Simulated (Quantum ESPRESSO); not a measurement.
CuCl:

```
Cu Cl
1.0
     3.91000    0.00000    0.00000
    -1.95500    3.38616    0.00000
     0.00000    0.00000    6.42000
Cu Cl
2 2
Direct
  0.66667 0.33333 0.50000
  0.33333 0.66667 0.00000
  0.66667 0.33333 0.88500
  0.33333 0.66667 0.38500
```

| Property | Result |
| --- | --- |
| Program | Quantum ESPRESSO 7.5 |
| Task | single point |
| Functional | PBE |
| Potentials or basis | SSSP 1.3 efficiency PBE |
| Cutoff | 748 eV |
| Density cutoff | 5987 eV |
| k mesh | 8 × 8 × 4 |
| Occupations | fermi-dirac, width 0.05 eV |
| Spin | no spin polarisation |

On this cell: pressure -2.7 GPa; largest force 0.043 eV/Å; band gap on the k mesh 0.41 eV, direct.

The same run follows on a disturbed copy (atoms moved at random, drawn with an rms of 0.05 Å):

```xyz
4
Lattice="3.9100 0.0000 0.0000 -1.9550 3.3862 0.0000 0.0000 0.0000 6.4200" Properties=species:S:1:pos:R:3 pbc="T T T"
Cu    1.9433    1.1335    3.2217
Cu    0.0519    2.2718   -0.0143
Cl    1.9680    1.1776    5.7597
Cl   -0.0368    2.2570    2.4517
```

Problem. What does the disturbed cell give?

Solution. The energy moves by +4.6 meV/atom; pressure -2.5 GPa; largest force 0.298 eV/Å; band gap on the k mesh 0.43 eV, direct.

Forces in eV/Å, atoms in the order of the input:
```
Cu  -0.025 -0.010  0.019
Cu  -0.074  0.060  0.072
Cl   0.054 -0.085 -0.281
Cl   0.045  0.036  0.190
```

Stress tensor (GPa, compression positive):
```
-2.06 -0.06 -0.14
-0.06 -2.57  0.06
-0.14  0.06 -2.79
```

Of two timed runs behind this (PBE single point; inputs of 4 atoms), the shorter took 83 s of wall time and the longer 5.1 min, on one thread of Arm Neoverse V1. Launch command: `OMP_NUM_THREADS=1 pw.x -in pw.in > pw.out`. The hosts were shared with other jobs.
